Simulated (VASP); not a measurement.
# SbICl8 (P4_1) in VASP: electric field gradients with PBE

Aim: the electric field gradients of SbICl8 with PBE.

All numbers are computed with VASP 6.6.1; they aren't measurements. Logs are shortened: lines on timing, memory, paths and dates and some standing lists are left out, and cuts for length are marked.

### 1 The structure

It takes space group P4_1 (No. 76, tetragonal). Conventional cell: a = 6.980 Å, b = 6.980 Å, c = 24.200 Å, α = 90.00°, β = 90.00°, γ = 90.00°. Sb (site symmetry 1) is surrounded by 6 Cl at 2.26 to 2.44 Å. Around I (site symmetry 1) lie 2 Cl at 2.29 to 2.33 Å. Cl (site symmetry 1) has 1 Sb at 2.33 Å as nearest neighbours. Around Cl (site symmetry 1) lie 1 Sb at 2.33 Å. Cl (site symmetry 1) has 1 Sb at 2.31 Å as nearest neighbours. Around Cl (site symmetry 1) lie 1 Sb at 2.26 Å. Cl (site symmetry 1) has 1 I at 2.33 Å as nearest neighbours. Around Cl (site symmetry 1) lie 1 Sb at 2.44 Å.

### 2 Electric field gradients, PBE

Contents of INCAR:

```
ALGO = Fast
EDIFF = 1E-8
ENCUT = 520
GGA = PE
ISIF = 2
ISMEAR = -1
LASPH = T
LCHARG = F
LEFG = T
LREAL = Auto
LWAVE = F
NBANDS = 162
NELM = 100
PREC = Accurate
SIGMA = 0.02
```

Contents of KPOINTS:

```
k-points
0
Gamma
  3 3 1
```

Contents of POSCAR:

```
SbICl8
1.0
    6.9800000000      0.0000000000      0.0000000000
    0.0000000000      6.9800000000      0.0000000000
    0.0000000000      0.0000000000     24.2000000000
Sb I Cl
4 4 32
Direct
    0.2390000000      0.0010000000      0.0000000000
    0.9990000000      0.2390000000      0.2500000000
    0.7610000000      0.9990000000      0.5000000000
    0.0010000000      0.7610000000      0.7500000000
    0.7540000000      0.8480000000      0.1225000000
    0.1520000000      0.7540000000      0.3725000000
    0.2460000000      0.1520000000      0.6225000000
    0.8480000000      0.2460000000      0.8725000000
    0.2630000000      0.7560000000      0.0650000000
    0.2440000000      0.2630000000      0.3150000000
    0.7370000000      0.2440000000      0.5650000000
    0.7560000000      0.7370000000      0.8150000000
    0.4000000000      0.2140000000      0.0580000000
    0.7860000000      0.4000000000      0.3080000000
    0.6000000000      0.7860000000      0.5580000000
    0.2140000000      0.6000000000      0.8080000000
    0.0760000000      0.5190000000      0.2040000000
    0.4810000000      0.0760000000      0.4540000000
    0.9240000000      0.4810000000      0.7040000000
    0.5190000000      0.9240000000      0.9540000000
    0.1800000000      0.0570000000      0.1930000000
    0.9430000000      0.1800000000      0.4430000000
    0.8200000000      0.9430000000      0.6930000000
    0.0570000000      0.8200000000      0.9430000000
    0.7810000000      0.5790000000      0.0660000000
    0.4210000000      0.7810000000      0.3160000000
    0.2190000000      0.4210000000      0.5660000000
    0.5790000000      0.2190000000      0.8160000000
    0.7240000000      0.1820000000      0.1900000000
    0.8180000000      0.7240000000      0.4400000000
    0.2760000000      0.8180000000      0.6900000000
    0.1820000000      0.2760000000      0.9400000000
    0.9420000000      0.1100000000      0.0400000000
    0.8900000000      0.9420000000      0.2900000000
    0.0580000000      0.8900000000      0.5400000000
    0.1100000000      0.0580000000      0.7900000000
    0.5700000000      0.6880000000      0.1860000000
    0.3120000000      0.5700000000      0.4360000000
    0.4300000000      0.3120000000      0.6860000000
    0.6880000000      0.4300000000      0.9360000000
```

Potentials or basis: VASP PAW PBE potentials, release 64 (Sb, I, Cl).

The run is started by

```
$ cat potpaw_PBE.64/Sb/POTCAR potpaw_PBE.64/I/POTCAR potpaw_PBE.64/Cl/POTCAR > POTCAR
$ mpirun -np 1 vasp_std > vasp.out
```

OUTCAR:

```text
EDIFF = 1E-8
   ENCUT = 520
   GGA = PE
   ISIF = 2
   ISMEAR = -1
   LASPH = T
   LREAL = Auto
   NELM = 100
   PREC = Accurate

 ion  position               nearest neighbor table
   1  0.239  0.001  0.000-  24 2.26  20 2.31   9 2.33  13 2.33  33 2.41  32 2.44
   2  0.999  0.239  0.250-  21 2.26  17 2.31  10 2.33  14 2.33  34 2.41  29 2.44
   3  0.761  0.999  0.500-  22 2.26  18 2.31  11 2.33  15 2.33  35 2.41  30 2.44
   4  0.001  0.761  0.750-  23 2.26  19 2.31  12 2.33  16 2.33  36 2.41  31 2.44
   5  0.754  0.848  0.123-  37 2.29  25 2.33  29 2.85  33 3.01
   6  0.152  0.754  0.373-  38 2.29  26 2.33  30 2.85  34 3.01
   7  0.246  0.152  0.623-  39 2.29  27 2.33  31 2.85  35 3.01
   8  0.848  0.246  0.873-  40 2.29  28 2.33  32 2.85  36 3.01
   9  0.263  0.756  0.065-   1 2.33
  10  0.244  0.263  0.315-   2 2.33
  11  0.737  0.244  0.565-   3 2.33
  12  0.756  0.737  0.815-   4 2.33
  13  0.400  0.214  0.058-   1 2.33
  14  0.786  0.400  0.308-   2 2.33
[... 12 lines left out ...]
  27  0.219  0.421  0.566-   7 2.33
  28  0.579  0.219  0.816-   8 2.33
  29  0.724  0.182  0.190-   2 2.44   5 2.85
  30  0.818  0.724  0.440-   3 2.44   6 2.85
  31  0.276  0.818  0.690-   4 2.44   7 2.85
  32  0.182  0.276  0.940-   1 2.44   8 2.85
  33  0.942  0.110  0.040-   1 2.41   5 3.01
  34  0.890  0.942  0.290-   2 2.41   6 3.01
  35  0.058  0.890  0.540-   3 2.41   7 3.01
  36  0.110  0.058  0.790-   4 2.41   8 3.01
  37  0.570  0.688  0.186-   5 2.29
  38  0.312  0.570  0.436-   6 2.29
  39  0.430  0.312  0.686-   7 2.29
  40  0.688  0.430  0.936-   8 2.29

  LATTYP: Found a simple tetragonal cell.
 ALAT       =     6.9800000000
 C/A-ratio  =     3.4670487106

  Lattice vectors:

 A1 = (   6.9800000000,   0.0000000000,   0.0000000000)
 A2 = (   0.0000000000,   6.9800000000,   0.0000000000)
 A3 = (   0.0000000000,   0.0000000000,  24.2000000000)

Analysis of symmetry for initial positions (statically):
=====================================================================
 Subroutine PRICEL returns:
 Original cell was already a primitive cell.

 Routine SETGRP: Setting up the symmetry group for a
 simple tetragonal supercell.

 Subroutine GETGRP returns: Found  4 space group operations
 (whereof  1 operations were pure point group operations)
[... 684 lines left out ...]

  FORCE on cell =-STRESS in cart. coord.  units (eV):
  Direction    XX          YY          ZZ          XY          YZ          ZX
  --------------------------------------------------------------------------------------
  -------------------------------------------------------------------------------------
  Total       26.9491486     26.9491486     28.3528661     -0.0000018      0.0000000      0.0000000
  in kB       36.6209344     36.6209344     38.5284323     -0.0000024      0.0000000      0.0000000
  external PRESSURE =      37.2567670 kB  Pullay stress =       0.0000000 kB

 VOLUME and BASIS-vectors are now :
 -----------------------------------------------------------------------------
  energy-cutoff  :      520.00
  volume of cell :     1179.03
      direct lattice vectors                 reciprocal lattice vectors
     6.980000000  0.000000000  0.000000000     0.143266476  0.000000000  0.000000000
     0.000000000  6.980000000  0.000000000     0.000000000  0.143266476  0.000000000
     0.000000000  0.000000000 24.200000000     0.000000000  0.000000000  0.041322314

 POSITION                                       TOTAL-FORCE (eV/Angst)
 -----------------------------------------------------------------------------------
      1.66822      0.00698      0.00000         0.350719      0.365179      0.754049
      6.97302      1.66822      6.05000        -0.365179      0.350719      0.754049
      5.31178      6.97302     12.10000        -0.350719     -0.365179      0.754049
      0.00698      5.31178     18.15000         0.365179     -0.350719      0.754049
      5.26292      5.91904      2.96450         0.433895      0.666509     -0.343216
      1.06096      5.26292      9.01450        -0.666509      0.433895     -0.343216
[... 32 lines left out ...]
      3.00140      2.17776     16.60120         0.396556      0.249051      0.512045
      4.80224      3.00140     22.65120        -0.249051      0.396556      0.512045
 -----------------------------------------------------------------------------------
    total drift:                               -0.000000      0.000000      0.015989

  FREE ENERGIE OF THE ION-ELECTRON SYSTEM (eV)
  ---------------------------------------------------
  free  energy   TOTEN  =       -98.6312319109 eV

  energy  without entropy=      -98.6312319109  energy(sigma->0) =      -98.63123191

 Electric field gradients (V/A^2)
---------------------------------------------------------------------
 ion       V_xx      V_yy      V_zz      V_xy      V_xz      V_yz
---------------------------------------------------------------------
   1      -6.162    11.933    -5.770   -42.407   -29.169   -49.369
   2      11.933    -6.162    -5.770    42.407    49.369   -29.169
   3      -6.162    11.933    -5.770   -42.407    29.169    49.369
   4      11.933    -6.162    -5.770    42.407   -49.369    29.169
   5    -925.549   573.791   351.758   546.967 -1043.351   363.601
   6     573.791  -925.549   351.758  -546.967  -363.601 -1043.351
[... 32 lines left out ...]
  39     -30.219   -28.933    59.151   166.732   223.133   164.032
  40     -28.933   -30.219    59.151  -166.732  -164.032   223.133
---------------------------------------------------------------------

 Electric field gradients after diagonalization (V/A^2)
 (convention: |V_zz| > |V_xx| > |V_yy|)
----------------------------------------------------------------------
 ion       V_xx      V_yy      V_zz     asymmetry (V_yy - V_xx)/ V_zz
----------------------------------------------------------------------
   1      57.925    22.776   -80.701       0.436
   2      57.925    22.776   -80.701       0.436
   3      57.925    22.776   -80.701       0.436
   4      57.925    22.776   -80.701       0.436
   5     948.777   750.206 -1698.983       0.117
   6     948.777   750.206 -1698.983       0.117
[... 32 lines left out ...]
  39    -221.339  -154.615   375.954       0.177
  40    -221.339  -154.615   375.954       0.177
----------------------------------------------------------------------

           NMR quadrupolar parameters

 Cq : quadrupolar parameter    Cq=e*Q*V_zz/h
 eta: asymmetry parameters     (V_yy - V_xx)/ V_zz
 Q  : nuclear electric quadrupole moment in mb (millibarn)
----------------------------------------------------------------------
 ion       Cq(MHz)       eta       Q (mb)
----------------------------------------------------------------------
   1      -0.195       0.436       1.000
   2      -0.195       0.436       1.000
   3      -0.195       0.436       1.000
   4      -0.195       0.436       1.000
   5      -4.108       0.117       1.000
   6      -4.108       0.117       1.000
[... 32 lines left out ...]
  39       0.909       0.177       1.000
  40       0.909       0.177       1.000
----------------------------------------------------------------------
```

stdout:

```text
POSCAR found type information on POSCAR SbI Cl
 POSCAR found :  3 types and      40 ions
 scaLAPACK will be used
 LDA part: xc-table for (Slater+PW92), standard interpolation
 POSCAR, INCAR and KPOINTS ok, starting setup
 FFT: planning ... GRIDC
 FFT: planning ... GRID_SOFT
 FFT: planning ... GRID
 WAVECAR not read
 entering main loop
ion   1
     0.0000576     0.4969615     0.6627202    -0.0235892     0.4381072     0.1343987
     0.0000793     0.4969615     0.6627202    -0.0235892     0.4381072     0.1343987
     0.0001092     0.4969615     0.6627202    -0.0235892     0.4381072     0.1343987
     0.0001504     0.4969615     0.6627202    -0.0235892     0.4381072     0.1343987

     0.0000576    39.3299447    45.8539485     4.5371787    27.1573410     8.3936393
     0.0000793    39.3255331    45.8489083     4.5365900    27.1543462     8.3927474
     0.0001092    39.3184857    45.8408525     4.5356497    27.1495576     8.3913227
     0.0001504    39.3072731    45.8280287     4.5341538    27.1419317     8.3890566
[... 106 lines left out ...]
     0.0000382    20.6719356  -169.7725304   -33.8844248    10.5819755    84.8923557
     0.0000526    20.6718905  -169.7721599   -33.8843508    10.5819523    84.8921706
     0.0000724    20.6718157  -169.7715449   -33.8842281    10.5819138    84.8918633
     0.0000997    20.6716924  -169.7705322   -33.8840259    10.5818503    84.8913573

ion  12
     0.0000382    -1.3105699     0.6199376    -2.1282459    10.
```

Run time: 13 min. Hardware: 1 thread of AMD EPYC 9R45 (Zen 5), shared host; peak memory 1.2 GiB.

Results:

```
Free energy            : -98.6312 eV
Pressure               : 3.7 GPa
Largest force          : 1.812 eV/Å
Band gap on the k mesh : 2.10 eV, direct
```

Forces in eV/Å, atoms in the order of the input:
```
Sb   0.351  0.365  0.754
Sb  -0.365  0.351  0.754
Sb  -0.351 -0.365  0.754
Sb   0.365 -0.351  0.754
I    0.434  0.667 -0.343
I   -0.667  0.434 -0.343
I   -0.434 -0.667 -0.343
I    0.667 -0.434 -0.343
Cl   0.111 -0.549  0.448
Cl   0.549  0.111  0.448
Cl  -0.111  0.549  0.448
Cl  -0.549 -0.111  0.448
Cl   0.361  0.552  0.395
Cl  -0.552  0.361  0.395
Cl  -0.361 -0.552  0.395
Cl   0.552 -0.361  0.395
Cl   0.260  0.704 -0.428
Cl  -0.704  0.260 -0.428
Cl  -0.260 -0.704 -0.428
Cl   0.704 -0.260 -0.428
Cl   1.103 -0.850 -1.160
Cl   0.850  1.103 -1.160
Cl  -1.103  0.850 -1.160
Cl  -0.850 -1.103 -1.160
Cl   0.038 -0.176 -0.242
Cl   0.176  0.038 -0.242
Cl  -0.038  0.176 -0.242
Cl  -0.176 -0.038 -0.242
Cl  -0.719 -0.030 -0.685
Cl   0.030 -0.719 -0.685
Cl   0.719  0.030 -0.685
Cl  -0.030  0.719 -0.685
Cl  -0.873  0.106  0.748
Cl  -0.106 -0.873  0.748
Cl   0.873 -0.106  0.748
Cl   0.106  0.873  0.748
Cl  -0.397 -0.249  0.512
Cl   0.249 -0.397  0.512
Cl   0.397  0.249  0.512
Cl  -0.249  0.397  0.512
```

Stress tensor (GPa, compression positive):
```
3.66 0.00 0.00
0.00 3.66 0.00
0.00 0.00 3.85
```

Levels at points of the mesh, in eV from the valence-band top:
```tsv
k point	band 132	band 133	band 134	band 135	band 136	band 137	band 138	band 139	band 140	band 141
(0.00, 0.00, 0.00)	-0.25	-0.12	-0.03	-0.03	0.00	2.10	2.10	2.11	2.18	2.29
```

Electric field gradients, principal values (V/Å²):
| atom | Vxx | Vyy | Vzz |
| --- | --- | --- | --- |
| 1 Sb | 22.776 | 57.925 | -80.701 |
| 2 Sb | 22.776 | 57.925 | -80.701 |
| 3 Sb | 22.776 | 57.925 | -80.701 |
| 4 Sb | 22.776 | 57.925 | -80.701 |
| 5 I | 750.206 | 948.777 | -1698.983 |
| 6 I | 750.206 | 948.777 | -1698.983 |
| 7 I | 750.206 | 948.777 | -1698.983 |
| 8 I | 750.206 | 948.777 | -1698.983 |
| 9 Cl | -112.685 | -131.493 | 244.179 |
| 10 Cl | -112.685 | -131.493 | 244.179 |
| 11 Cl | -112.685 | -131.493 | 244.179 |
| 12 Cl | -112.685 | -131.493 | 244.179 |
| 13 Cl | -123.798 | -135.157 | 258.954 |
| 14 Cl | -123.798 | -135.157 | 258.954 |
| 15 Cl | -123.798 | -135.157 | 258.954 |
| 16 Cl | -123.798 | -135.157 | 258.954 |
| 17 Cl | -114.358 | -137.378 | 251.736 |
| 18 Cl | -114.358 | -137.378 | 251.736 |
| 19 Cl | -114.358 | -137.378 | 251.736 |
| 20 Cl | -114.358 | -137.378 | 251.736 |
| 21 Cl | -118.929 | -134.438 | 253.366 |
| 22 Cl | -118.929 | -134.438 | 253.366 |
| 23 Cl | -118.929 | -134.438 | 253.366 |
| 24 Cl | -118.929 | -134.438 | 253.366 |
| 25 Cl | -148.424 | -213.534 | 361.959 |
| 26 Cl | -148.424 | -213.534 | 361.959 |
| 27 Cl | -148.424 | -213.534 | 361.959 |
| 28 Cl | -148.424 | -213.534 | 361.959 |
| 29 Cl | -21.621 | -152.172 | 173.793 |
| 30 Cl | -21.621 | -152.172 | 173.793 |
| 31 Cl | -21.621 | -152.172 | 173.793 |
| 32 Cl | -21.621 | -152.172 | 173.793 |
| 33 Cl | -27.173 | -154.850 | 182.024 |
| 34 Cl | -27.173 | -154.850 | 182.024 |
| 35 Cl | -27.173 | -154.850 | 182.024 |
| 36 Cl | -27.173 | -154.850 | 182.024 |
| 37 Cl | -154.615 | -221.339 | 375.954 |
| 38 Cl | -154.615 | -221.339 | 375.954 |
| 39 Cl | -154.615 | -221.339 | 375.954 |
| 40 Cl | -154.615 | -221.339 | 375.954 |

Caveat: spin-orbit coupling is left out, which moves the levels of the heavy elements; an odd mesh through Γ misses points on the zone boundary, where band edges often lie; forces of over 1 eV/Å show positions far from the minimum, so gaps and moduli don't describe the material at rest.
